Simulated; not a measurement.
Runs of the program on HfSiSe. The structure is tetragonal, space group P4/nmm (No. 129). Conventional cell: a = 3.630 Å, b = 3.630 Å, c = 8.320 Å, α = 90.00°, β = 90.00°, γ = 90.00°. Hf (site symmetry 4mm) is surrounded by 5 Se at 2.77 to 2.96 Å and 4 Si at 2.82 Å. Around Se (site symmetry 4mm) lie 5 Hf at 2.77 to 2.96 Å. Around Si (site symmetry -4m2) lie 4 Si at 2.57 Å and 4 Hf at 2.82 Å.

```tsv
level	gap on the mesh (eV)	pressure (GPa)	relaxed volume (Å³/atom)	largest force (eV/Å)
PBE+D3(BJ)	none	0.0	17.63	0.01
PBE	none	0.0	(a)	0.01
PBE+D3(BJ)-ATM	none	0.0	17.72	-
PBE+D4	none	0.0	17.80	-
```

Alike in all rows: task relaxation of cell and atoms; potentials or basis built-in PAW; no spin polarisation; cell relaxed; k mesh 7 × 7 × 4; cutoff (eV) 420; smearing fermi-dirac 0.05 eV.

**Question.** Estimate the missing entries.

**Answer.** (a) 18.31.

Caveats: the plane-wave basis is chosen anew once the cell has moved, so the energies of steps on either side of that aren't comparable; pairwise dispersion overbinds metals, which lowers pressure and volume (some runs).

A k mesh can miss the band edges, and the runs leave out spin-orbit coupling on Hf, Se.

A gap of «none» marks a metal or a gap under the smearing width.

Time and hardware: 4 timed runs behind this (inputs of 6 atoms) took 58 to 70 s of wall time each, on 2 threads of Arm Neoverse V1. Of these: PBE+D4 cell relaxation, 58 s; PBE cell relaxation, 64 s; PBE+D3(BJ) cell relaxation, 70 s. The times give a sense of scale, and aren't a controlled comparison. The hosts were shared, and the program was a development build.
